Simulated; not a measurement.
## Compressing YSb: a fit and a missing row

YSb, Fm-3m, a = 6.117 Å. The structure is a COD entry; whether it is the stable form wasn't checked. The program: PBEsol, PAW, 420 eV, Γ-centred 12×12×12 mesh on 2 atoms, Gaussian smearing 0.10 eV; no spin polarisation. Symmetry fixes shape and atoms, so the cell is only scaled; pressure is positive in compression.

| V (Å³/atom) | P (GPa) |
| --- | --- |
| 25.178 | 10.80 |
| 26.036 | 7.45 |
| 26.894 | ? |
| 27.753 | 2.12 |
| 28.611 | 0.00 |
| 29.469 | -1.83 |
| 30.328 | -3.40 |
| 31.472 | -5.16 |

Problem. Take V0 = 28.611 Å³/atom, fit the third-order Birch–Murnaghan form to the other rows, and predict the missing pressure.

Solution. With the Eulerian strain f = ½[(V0/V)^(2/3) − 1] and y = P/[3f(1 + 2f)^(5/2)], the form is the line y = B0 + 1.5 B0 (B0′ − 4) f. Rows (f, y): 0.04447, 65.4; 0.03245, 65.4; 0.01025, 65.5; -0.00975, 65.7; -0.01905, 65.6; -0.03078, 65.5. Means f = 0.004598, y = 65.517; Σ(Δf)² = 0.004414, ΣΔfΔy = -0.01201; the slope is their ratio. y = 65.53 − 2.720 f GPa, so B0 = 65.5 GPa and B0′ = 4 + 2 × (-2.720)/(3 × 65.53) = 3.97. At V = 26.894, f = 0.02106, y = 65.47 and P = 4.59 GPa. The run gave 4.59 GPa, the same to the digits shown.

Wall time of the runs with 2 atoms in the input, where recorded: PBEsol single point (7 runs), 2.9 to 3.7 s each; PBEsol cell relaxation, 16 s. They ran on one thread of Arm Neoverse V2. Each time covers all that its run computed. The hosts were shared, and the program was a development build.
